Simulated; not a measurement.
H2O on a (010) slab of SnS (Cmcm (No. 63)), 8 planes, outer planes Sn (top) and Sn (bottom), 1 a cell of 65.9 Å², relaxed and still whole (its atoms last):

```
CELL_PARAMETERS angstrom
8.10979 0.00000 0.00000
0.00000 8.12276 0.00000
0.00000 0.00000 27.47629
ATOMIC_POSITIONS crystal
Sn 0.75000 0.12500 0.29116
Sn 0.75000 0.62500 0.29116
Sn 0.25000 0.12500 0.29116
Sn 0.25000 0.62500 0.29116
S 0.50000 0.37500 0.30134
S 0.50000 0.87500 0.30134
S 0.00000 0.37500 0.30134
S 0.00000 0.87500 0.30134
S 0.75000 0.12500 0.38572
S 0.75000 0.62500 0.38572
S 0.25000 0.12500 0.38572
S 0.25000 0.62500 0.38572
Sn 0.50000 0.37500 0.39590
Sn 0.50000 0.87500 0.39590
Sn 0.00000 0.37500 0.39590
Sn 0.00000 0.87500 0.39590
Sn 0.03003 0.12452 0.49786
Sn 0.02862 0.62440 0.49822
Sn 0.53055 0.12414 0.49790
Sn 0.53099 0.62486 0.49754
S 0.75972 0.37566 0.50976
S 0.75948 0.87479 0.50870
S 0.25876 0.37485 0.50956
S 0.25999 0.87551 0.50933
S 0.00750 0.12572 0.59251
S 0.00924 0.62561 0.59249
S 0.50876 0.12565 0.59207
S 0.50761 0.62423 0.59181
Sn 0.77691 0.37485 0.60391
Sn 0.77700 0.87357 0.60416
Sn 0.27753 0.37426 0.60364
Sn 0.28070 0.87290 0.60287
O 0.97088 0.96655 0.70276
H 0.01482 0.03726 0.67705
H 0.05839 0.88739 0.70857
```

Method: DFT PBE+D3(BJ), scalar-relativistic, plane waves, PAW. Cutoff 420 eV; k points 2×2×1 on the computed 35-atom cell (Γ-centred); Gaussian smearing, width 0.05 eV; no spin polarisation. A dipole correction removes the field between periodic images along c.

It binds with 0.25 eV a molecule against the clean slab and the free molecule (no zero-point or thermal terms); its shortest contact is H–S 2.43 Å. Take first-order desorption with no barrier to adsorption, no reaction on the face and an assumed prefactor of 10^13 s⁻¹.

Problem. How long does a molecule stay at 400 K?

Solution. τ = ν⁻¹·exp(E/k_BT) with k_BT = 0.0345 eV: E/k_BT = 7.3, so τ ≈ 1×10^-10 s. At about one hit a site a second (10⁻⁶ mbar) the coverage is near τ × 1 s⁻¹, so a layer needs more than atmospheric pressure.

Problem. Where does its peak lie in a desorption experiment heated at 1 K/s?

Solution. The peak obeys E/(k_B·T_p²) = (ν/β)·exp(−E/k_BT_p). Solving gives T_p ≈ 93 K (E/k_BT_p = 31.0). An error of 0.1 eV in E moves it by about 37 K, and larger molecules have larger prefactors, which lowers it.

Problem. Is this physisorption or chemisorption?

Solution. The tightest contact, O–Sn 3.22 Å, is 1.57 times the sum of covalent radii, and deformation and lateral interaction add up to 0.00 eV; about 0.02 e cross the plane between them. This is physisorption.

The clean reference is an ideal cut relaxed in this small cell. Real faces with dangling bonds reconstruct or are passivated, and a lower clean face would weaken the binding, shorten τ and lower T_p.

The reference crystal is a form of SnS, which isn't its usual structure.

Wall times, where recorded: PBE+D3(BJ) single point (3 runs, 3 to 35 atoms), 1.6 to 21 s each on 4 threads; PBE+D3(BJ) cell relaxation (4 atoms), 61 s on one thread; PBE+D3(BJ) relaxation (4 runs, 3 to 35 atoms), 55 s to 15 min each on 1 to 4 threads. They ran on Arm Neoverse V1 or Intel Xeon 6975P-C (Granite Rapids), where recorded. Launch command of the longest: `dft run input.yaml --threads 4 --pin off --max-ram 10240MiB --backend cpu --events-out ev --progress --plain --runs-dir out`. This isn't a like-for-like benchmark. Some hosts were shared, so the times are rough. The program was a development build.
